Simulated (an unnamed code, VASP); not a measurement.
**ZrAsRu in two plane-wave programs**

Aim: how closely do two programs agree when they are given the same cell, functional and k mesh? The structure shown comes from an earlier run, which isn't shown and may have moved the atoms alone.

Program: the unnamed code. Level of theory: plane waves, with VASP 6.6.1 beside it; LDA. Results are calculated unless marked as measured.

**1. The structure**

Symmetry: P-62m, No. 189, hexagonal system. The conventional cell has a = 6.521 Å, b = 6.521 Å, c = 3.853 Å, α = 90.00°, β = 90.00°, γ = 120.00°. Zr has 5 As at 2.72 to 2.75 Å and 2 Ru at 2.93 Å nearest. Nearest to As lie 6 Ru at 2.50 Å and 3 Zr at 2.72 Å. As has 3 Ru at 2.52 Å and 6 Zr at 2.75 Å nearest. Nearest to Ru lie 4 As at 2.50 to 2.52 Å and 2 Ru at 2.75 Å and 2 Zr at 2.93 Å. Farther neighbours are not listed.

**2. The unnamed code: elastic constants, LDA**

The unnamed code runs on its default PAW (the set named soft_2) files.

Elastic constants are differences of stresses under small strains, so they test the stress and the mesh.

input.yaml reads:

```yaml
crystal:
  lattice:
    - [6.5207324367, 0.0, 0.0]
    - [-3.2603662183, 5.6471199415, 0.0]
    - [0.0, 0.0, 3.853462789]
  atoms:
    - { symbol: Zr, position: [0.4175298202, 0.4175298202, 0.5] }
    - { symbol: Zr, position: [0.5824701798, 0.0, 0.5] }
    - { symbol: Zr, position: [0.0, 0.5824701798, 0.5] }
    - { symbol: As, position: [0.0, 0.0, 0.5] }
    - { symbol: As, position: [0.6666666667, 0.3333333333, 0.0] }
    - { symbol: As, position: [0.3333333333, 0.6666666667, 0.0] }
    - { symbol: Ru, position: [0.0, 0.2432271088, 0.0] }
    - { symbol: Ru, position: [0.2432271088, 0.0, 0.0] }
    - { symbol: Ru, position: [0.7567728912, 0.7567728912, 0.0] }
kpoints:
  mp_grid: { grid: [4, 4, 4] }
hamiltonian:
  xc: lda
scf:
  occupations: { method: methfessel_paxton, width: 0.25 }
output:
  forces: true
  stress: true
  eigenvalues: true
elastic:
  mode: relaxed_ion
  stencil: two_point
  amplitude: 0.01
```

Launch:

```console
$ dft run input.yaml --threads 8 --pin off --max-ram 16384MiB --backend cpu --events-out ev --progress --plain --runs-dir out
```

Numbers of over 12 decimals in the logs are rounded to 6 here.

The log of the run:

```text
Engine: dft, aarch64-unknown-linux-gnu
Pseudopotentials: kind: paw
Pseudopotential: Zr, paw, valence charge 12, recommended cutoff 420 eV (normal), Zr.paw
Pseudopotential: As, paw, valence charge 15, recommended cutoff 420 eV (normal), As.paw
Pseudopotential: Ru, paw, valence charge 16, recommended cutoff 420 eV (normal), Ru.paw
Functional definition: SPW92
  exchange = slater_x
  correlation = pw_c
Crystal: 9 atoms, lattice volume = 141.897 Å³
Basis set: ecut = 420 eV, 2749 PW (Γ)
Bands: 78, of which v1, the nominal top of the filled ones, is band 65 counted from 1 (64 counted from 0)
Symmetry: 12 space group operations
Space group: P-62m (ITA 189), of the structure as read, at distance tolerance 5.2e-5 Å
k-points: 12 of 64 (time reversal used)
Non-local potential: Zr, projectors of the file, l = 0: 3, l = 1: 2, l = 2: 2, l = 3: 2
Non-local potential: As, projectors of the file, l = 0: 2, l = 1: 2, l = 2: 3, l = 3: 1
Non-local potential: Ru, projectors of the file, l = 0: 3, l = 1: 2, l = 2: 2, l = 3: 1
PAW form: soft (Blöchl's): semilocal exchange-correlation on the pseudo side does not see the compensation charge
PAW frozen core: Zr, regenerated for the run's functional, and the local potential with it (the file was generated under x = pbe(κ = 0.804, μ = 0.219515), c = pbe(β = 0.066725))
PAW frozen core: As, regenerated for the run's functional, and the local potential with it (the file was generated under x = pbe(κ = 0.804, μ = 0.219515), c = pbe(β = 0.066725))
PAW frozen core: Ru, regenerated for the run's functional, and the local potential with it (the file was generated under x = pbe(κ = 0.804, μ = 0.219515), c = pbe(β = 0.066725))
PAW one-centre angular grid: Zr, 590 points (default); XC on 64 Gauss nodes
PAW one-centre angular grid: As, 590 points (default); XC on 64 Gauss nodes
PAW one-centre angular grid: Ru, 590 points (default); XC on 64 Gauss nodes
Initial density: superposition of atomic densities (neutral atoms: chi_scale 0, normalization atom), corrected by the library's trained network
Initial wavefunctions: pseudopotential atomic-orbital guess
Functional: x = slater, c = lda
SCF iter   1: F=—  HF=-43836.610534 eV  |F-HF|=—  |Δ(HF+E_count)|=         —  Δρ=7.36e-3  dr2=5.71e-2  ethr=1.77e-3  ⟨swp⟩=5.2  Hψ=2941  notcnv=0
preconditioner: auto → Kerker (q_TF=auto, 2.685 Å⁻¹)  [metal: Δε(μ)=0.083 eV  Ē_g=6.536 eV  σ=0.250 eV  W_gap=0.28  n_scr=44 (ndim 8)  ℏωp=22.3 eV  f_vac=0.000  D(μ)=7.81/eV (n_scr^D=68)]
SCF iter   2: F=—  HF=-43836.602012 eV  |F-HF|=—  |Δ(HF+E_count)|=   8.52e-3  S|Δr|=    0.00e0  Δρ=4.06e-3  dr2=1.89e-2  ethr=4.43e-5  ⟨swp⟩=1.4  Hψ=1086  notcnv=0
SCF iter   3: F=—  HF=-43836.597227 eV  |F-HF|=—  |Δ(HF+E_count)|=   4.79e-3  S|Δr|=    0.00e0  Δρ=4.94e-4  dr2=4.65e-4  ethr=1.46e-5  ⟨swp⟩=2.0  Hψ=1210  notcnv=0
SCF iter   4: F=—  HF=-43836.597011 eV  |F-HF|=—  |Δ(HF+E_count)|=   2.16e-4  S|Δr|=    0.00e0  Δρ=2.13e-4  dr2=8.12e-5  ethr=3.60e-7  ⟨swp⟩=2.0  Hψ=1489  notcnv=0
SCF iter   5: F=—  HF=-43836.596954 eV  |F-HF|=—  |Δ(HF+E_count)|=   5.65e-5  S|Δr|=    0.00e0  Δρ=7.44e-5  dr2=7.59e-6  ethr=6.30e-8  ⟨swp⟩=2.0  Hψ=1599  notcnv=0
SCF iter   6: F=—  HF=-43836.596953 eV  |F-HF|=—  |Δ(HF+E_count)|=   1.28e-6  S|Δr|=    0.00e0  Δρ=1.52e-5  dr2=4.48e-7  ethr=5.88e-9  ⟨swp⟩=2.0  Hψ=1574  notcnv=0
SCF iter   7: F=—  HF=-43836.596953 eV  |F-HF|=—  |Δ(HF+E_count)|=   1.12e-7  S|Δr|=    0.00e0  Δρ=4.48e-6  dr2=4.24e-8  ethr=3.47e-10  ⟨swp⟩=2.0  Hψ=1183  notcnv=0
SCF iter   8: F=—  HF=-43836.596953 eV  |F-HF|=—  |Δ(HF+E_count)|=   1.17e-8  S|Δr|=    0.00e0  Δρ=1.18e-6  dr2=2.00e-9  ethr=3.28e-11  ⟨swp⟩=2.0  Hψ=1432  notcnv=0
SCF iter   9: F=—  HF=-43836.596953 eV  |F-HF|=—  |Δ(HF+E_count)|=  2.76e-10  S|Δr|=    0.00e0  Δρ=2.21e-7  dr2=8.94e-11  ethr=1.55e-12  ⟨swp⟩=2.4  Hψ=1459  notcnv=0
SCF iter  10: F=—  HF=-43836.596953 eV  |F-HF|=—  |Δ(HF+E_count)|=  2.91e-11  S|Δr|=    0.00e0  Δρ=6.49e-8  dr2=4.89e-12  ethr=6.93e-14 (applied; sched 1.00e-12)  ⟨swp⟩=2.0  Hψ=1545  notcnv=0  defer=2
SCF iter  11: F=—  HF=-43836.596953 eV  |F-HF|=—  |Δ(HF+E_count)|=  7.28e-12  S|Δr|=    0.00e0  Δρ=2.04e-8  dr2=9.18e-13  ethr=3.79e-15 (applied; sched 1.00e-12)  ⟨swp⟩=2.0  Hψ=1579  notcnv=0  defer=35
SCF iter  12: F=-43836.596953 eV  HF=-43836.596953 eV  |F-HF|=0.00e0  |Δ(HF+E_count)|=    0.00e0  S|Δr|=    0.00e0  Δρ=7.02e-9  dr2=6.16e-14  ethr=1.00e-12  ⟨swp⟩=7.2  Hψ=3815  notcnv=0
SCF 1 converged in 12 iterations: F = -43836.596953 eV  dr2 = 6.16e-14
  greatest PAW one-centre occupation: 0.999 electrons in one spin orbital (limit 2), on the As atom at site 3 (counted from 0), in its partial waves of l = 2
relax step   1: F+E_penalty+E_count = -43836.59695284 eV  Δ(F+E_penalty+E_count) = +0.000e0 eV  max|allowed force component| = 1.737e-3 eV/Å  Δτ_max = 0.0000 Å  (12 SCF iters, accepted)
[...]
iter 1 solved again at ethr=1.00e-12 eV; its pass at ethr=3.10e-3 eV (dr2=1.22e-13 eV) is discarded
SCF iter   1: F=—  HF=-43836.592310 eV  |F-HF|=—  |Δ(HF+E_count)|=         —  Δρ=4.12e-9  dr2=2.74e-14  ethr=1.00e-12  ⟨swp⟩=2.7  Hψ=7589  notcnv=0
SCF iter   2: F=-43836.592310 eV  HF=-43836.592310 eV  |F-HF|=1.46e-11  |Δ(HF+E_count)|=    0.00e0  S|Δr|=    0.00e0  Δρ=2.63e-9  dr2=1.31e-14  ethr=1.00e-12  ⟨swp⟩=4.2  Hψ=6484  notcnv=0
SCF 41 converged in 2 iterations: F = -43836.592310 eV  dr2 = 1.31e-14
SCF converged after 9 iterations
Stability not checked: this state was not tested for a lower state beside it, because cold or Methfessel-Paxton smearing, or corrected tetrahedra, fill the levels in a way that the test cannot read (fill_not_monotonic; see scf.lower_state_search)
Free energy (F): -43836.596953 eV
Harris-Foulkes:  -43836.596953 eV  (|F-HF|=7.28e-12)
Internal energy: -43836.545113 eV  (E = F + TS)
E sigma→0 (E₀):  -43836.583993 eV
Entropy (-TS):   -0.051840 eV (-5.760 meV/atom)
Fermi energy:    19.066218 eV
--- Per-component energies (eV) ---
  E_band       = -834.737535
  E_kinetic    = 2885.342062
  E_local      = -10325.898345  (includes V_loc(G=0)·N_el)
  E_nonlocal   = -690.047822
  E_hartree    = 4549.170842
  E_xc         = -1299.872114
  E_vxc        = -1544.593875  (∫ρ·V_xc dr)
  E_paw        = -23841.614015  (= ΣΔE_a)
  E_vpaw       = -257.880623  (= ΣTr[D̂ρ^β])
  E_aug_tail   = -0.000607  (compensation charges beyond the density's cutoff)
  E_ewald      = -15122.677061
  E_core_change = 9.051948  (= ΣΔE_core)
  E_smearing   = -0.051840  (= −TS)
  E_closure    = -0.000000  (closes the sum)
  Σ components = -43836.596953   (vs F -43836.596953, Δ=0.00e0)
--- Forces (eV/Å), atoms counted from 1 ---
  atom   1  Zr    -0.00000235    -0.00000408     0.00000000
  atom   2  Zr     0.00000471    -0.00000000     0.00000000
  atom   3  Zr    -0.00000235     0.00000408     0.00000000
  atom   4  As    -0.00000000     0.00000000     0.00000000
  atom   5  As    -0.00000000     0.00000000     0.00000000
  atom   6  As     0.00000000     0.00000000     0.00000000
  atom   7  Ru    -0.00000382     0.00000662     0.00000000
  atom   8  Ru     0.00000765    -0.00000000     0.00000000
  atom   9  Ru    -0.00000382    -0.00000662     0.00000000
  max |Σ_I F_I| component: 8.85e-17 eV/Å
--- Stress (GPa, compression-positive) ---
       -0.000493       0.000000       0.000000
        0.000000      -0.000493       0.000000
        0.000000       0.000000      -0.009126
  P = ⅓ Tr σ = -0.0034 GPa (-0.034 kbar)
--- Band table (eV; the first three rows and the last of 12) ---
  k-point 0: bands = [... 61 lower, 18.4247, 18.8866, 18.8866, 19.0016, 19.4609, 19.8061, 19.8622, 19.8622, ... 9 higher]
  k-point 1: bands = [... 61 lower, 18.2567, 18.9108, 19.1280, 19.1280, 19.5385, 19.6684, 19.6684, 19.9170, ... 9 higher]
  k-point 2: bands = [... 61 lower, 17.6547, 17.8320, 18.3034, 18.3034, 19.5325, 20.2762, 20.2762, 20.3819, ... 9 higher]
  k-point 11: bands = [... 61 lower, 17.5671, 17.5892, 17.9440, 18.0252, 19.5954, 20.2373, 20.7106, 20.7838, ... 9 higher]
--- Elastic constants: 3 strain directions × 2 members + reference (group order 12) ---
  dense FFT box of the reference and of every strained cell: 45×45×27
  strains applied: 11, 33, 23; error gains: componentwise 1.00 (the most a stress slope's error grows in a printed constant), spectral 1.41 (1 for all six strains in a standard setting)
  reference relaxed by the batch: 3 steps; max|allowed force component| 1.74e-3 eV/Å at the deck's positions, 7.64e-6 at the last accepted step, 7.65e-6 by the solve of record
  largest displacement 7.5e-5 Å; the constants are those of the deck's cell at these positions:
  atoms:
    - { symbol: Zr, position: [0.417520, 0.417520, 0.5] }
    - { symbol: Zr, position: [0.582480, 0, 0.5] }
    - { symbol: Zr, position: [0.0, 0.582480, 0.5] }
    - { symbol: As, position: [0, 0, 0.5] }
    - { symbol: As, position: [0.666667, 0.333333, 0.0] }
    - { symbol: As, position: [0.333333, 0.666667, 0.0] }
    - { symbol: Ru, position: [1.3877787807814457e-17, 0.243216, 0.0] }
    - { symbol: Ru, position: [0.243216, 0, 0.0] }
    - { symbol: Ru, position: [0.756784, 0.756784, 0.0] }
  C = ∂σ_k/∂η_j (tension-positive GPa; Voigt order 11 22 33 23 13 12):
       350.967    146.752    158.993      0.000      0.000      0.000
       146.752    350.967    158.993     -0.000     -0.000      0.000
       159.090    159.090    321.950     -0.000     -0.000      0.000
        -0.000      0.000     -0.000    105.149     -0.000      0.000
         0.000      0.000      0.000      0.000    105.149      0.000
        -0.000     -0.000     -0.000      0.000      0.000    102.108
  reference stress σ⁰ (GPa):      0.000      0.000      0.009     -0.000     -0.000     -0.000
  C* (energy form; C + prestress term) asymmetry max|C*_kj − C*_jk| = 1.057e-1 GPa — a small one proves nothing (zero by symmetry where the batch's group is 432, −43m or m−3m); a large one is finite-difference/SCF noise where every solve meets its electron count
  moduli (Voigt/Reuss/Hill, GPa): K = 217.06/216.94/217.00   G = 99.75/99.04/99.40   E = 258.69   ν = 0.301
  mechanically stable: yes (min eigenvalue of sym C = 102.11 GPa)
  strain η (Voigt 11):  stress-route row diagonal C_11 = 350.97 GPa, energy-path curvature d²(F+E_count+ΔE)/dδ²/Ω₀ = 350.98 GPa
         δ    σ_11 (GPa)             F (eV)   n_scf  n_hpsi   n_pw
    -1.000e-2      -3.6353      -43836.5810651       2   12639   2761   relax 6 steps, max|allowed force component| 3.21e-5 eV/Å
     1.000e-2       3.3841      -43836.5817800       2   12425   2824   relax 6 steps, max|allowed force component| 4.57e-6 eV/Å
  strain η (Voigt 33):  stress-route row diagonal C_33 = 321.95 GPa, energy-path curvature d²(F+E_count+ΔE)/dδ²/Ω₀ = 321.91 GPa
         δ    σ_33 (GPa)             F (eV)   n_scf  n_hpsi   n_pw
    -1.000e-2      -3.3108      -43836.5825020       2    7227   2760   relax 3 steps, max|allowed force component| 1.45e-5 eV/Å
     1.000e-2       3.1282      -43836.5829070       2    7093   2815   relax 4 steps, max|allowed force component| 5.10e-7 eV/Å
  strain η (Voigt 23):  stress-route row diagonal C_44 = 105.15 GPa, energy-path curvature d²(F+E_count+ΔE)/dδ²/Ω₀ = 105.18 GPa
         δ    σ_23 (GPa)             F (eV)   n_scf  n_hpsi   n_pw
    -1.000e-2      -1.0515      -43836.5923100       2   14547   2785   relax 6 steps, max|allowed force component| 9.61e-6 eV/Å
     1.000e-2       1.0515      -43836.5923100       2   14497   2785   relax 6 steps, max|allowed force component| 1.55e-5 eV/Å
```

Wall time 2.5 min (8 threads of Arm Neoverse V1, shared host); peak memory 0.94 GiB.

Reading the cycles: dr2 is the Hartree energy of the density residual (eV), the measure of convergence; HF is the Harris–Foulkes estimate of the energy, which meets the free energy F at convergence.

(Continued in part 2 of 2.)

[Lines on the potential files, build, host, timing and source positions are cut from VASP's logs without a mark.]

[Logs are printed without paths, hosts, clocks, repeated set-up lines and the standing remarks that a program may print on its own settings, such as how far it seeks lower states.]

[Hosts, paths, dates, database ids (printed as entryN), source tags and the programs' standing remarks are cut or masked in the printed files.]

[VASP runs that did not converge can be left out without a line of their own.]
